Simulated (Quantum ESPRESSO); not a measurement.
Runs of Quantum ESPRESSO 7.5 on CaC2. It takes space group I4/mmm (No. 139, tetragonal). Conventional cell: a = 3.869 Å, b = 3.869 Å, c = 6.404 Å, α = 90.00°, β = 90.00°, γ = 90.00°. Around Ca (site symmetry 4/mmm) lie 10 C at 2.58 to 2.81 Å. Around C (site symmetry 4mm) lie 1 C at 1.25 Å. The cell comes from a database or a generator and needn't be the stable form of this composition.

| task | level | potentials or basis | cell | k mesh | pressure (GPa) | largest force (eV/Å) |
| --- | --- | --- | --- | --- | --- | --- |
| dielectric tensor | PBE | GBRV 1.5 PBE | as given | 8 × 8 × 8, shifted | (b) | (a) |
| phonons | vdW-DF-cx | GBRV 1.5 PBE | relaxed | 6 × 6 × 6, shifted | 0.0 | - |
| dielectric tensor | PBEsol | GBRV 1.5 PBEsol | as given | 8 × 8 × 8, shifted | -1.1 | 0.86 |
| phonons | BLYP | GBRV 1.5 PBE | relaxed | 6 × 6 × 6, shifted | 0.0 | - |
| dielectric tensor | WC | GBRV 1.5 PBE | as given | 8 × 8 × 8, shifted | -0.8 | 0.94 |
| dielectric tensor | BLYP | GBRV 1.5 PBE | as given | 8 × 8 × 8, shifted | 2.7 | 0.23 |
| phonons | PBE | GBRV 1.5 PBE | relaxed | 6 × 6 × 6, shifted | 0.0 | - |
| phonons | revPBE | GBRV 1.5 PBE | relaxed | 6 × 6 × 6, shifted | 0.0 | - |

Alike in all rows: no spin polarisation; cutoff (eV) 612; smearing fermi-dirac 0.05 eV.

Question: Fill in the values left out.

Answer: (a) 0.74; (b) 1.2.

Caveats: the potentials were made for another functional, which shifts forces and pressure (some runs).

Time and hardware: 8 timed runs behind this needed 3.1 to 11 min of wall time each (median 8.2 min), on 1 to 4 threads or MPI ranks of Arm Neoverse V1 or Intel Xeon at 2.5 GHz (Skylake/Cascade Lake). Of these: BLYP phonon run, 3.1 min on 4 MPI ranks; revPBE phonon run, 3.1 min on 4 MPI ranks; PBE phonon run, 3.1 min on 4 MPI ranks; vdW-DF-cx phonon run, 6.1 min on 4 MPI ranks. Each time covers all that its run computed. The hosts were shared, so the times are rough.
